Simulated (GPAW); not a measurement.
A run of GPAW 26.7.0 is set up as follows.

run.py

```python
from ase import Atoms
from ase.dft.bandgap import bandgap
from ase.io import write
from ase.units import GPa
from gpaw import GPAW, PW

atoms = Atoms(['Ta', 'O', 'O', 'O'],
              cell=[[3.96034437, 0.0, 0.0],
                    [0.0, 3.96034437, 0.0],
                    [0.0, 0.0, 3.96034437]],
              scaled_positions=[[0.5, 0.5, 0.5],
                                [0.5, 0.0, 0.5],
                                [0.5, 0.5, 0.0],
                                [0.0, 0.5, 0.5]],
              pbc=True)

calc = GPAW(mode=PW(600),
            xc='LDA',
            kpts={'size': (6, 6, 6), 'gamma': True},
            occupations={'name': 'fermi-dirac', 'width': 0.05},
            nbands=29,
            maxiter=120,
            txt='gpaw.txt')
atoms.calc = calc
energy = atoms.get_potential_energy()
forces = atoms.get_forces()
stress = atoms.get_stress()
calc.write('gs.gpw')
write('result.traj', atoms)
print(f'Energy: {energy:.6f} eV')
print('Forces (eV/A):')
print(forces.round(4))
print('Stress (GPa):', (stress / GPa).round(3))
print('Fermi level:', round(calc.get_fermi_level(), 4), 'eV')
print(f'Gap: {bandgap(calc)[0]:.4f} eV, direct: {bandgap(calc, direct=True)[0]:.4f} eV')
```

Potentials or basis: the program's PAW data sets (release 1.2.1) made for this functional, pw.

Command:

```console
$ OMP_NUM_THREADS=1 python run.py
```

(1) What does it give for the band gap on the k mesh?

(2) Estimate the pressure.

## Answers

(1) none (metal or under the smearing width).

(2) -14.8 GPa.

Caveat: the cutoff is short for stress and forces, so pressures can be off by a GPa or more; an odd number of electrons without spin polarisation forces a metal; a magnetic or distorted state may lie lower.

Time and hardware: a run of the LDA single point behind this (4 atoms in its input) needed 25 s of wall time on one thread of Intel Xeon Platinum 8259CL (Skylake/Cascade Lake). The host was shared, so the time is rough.
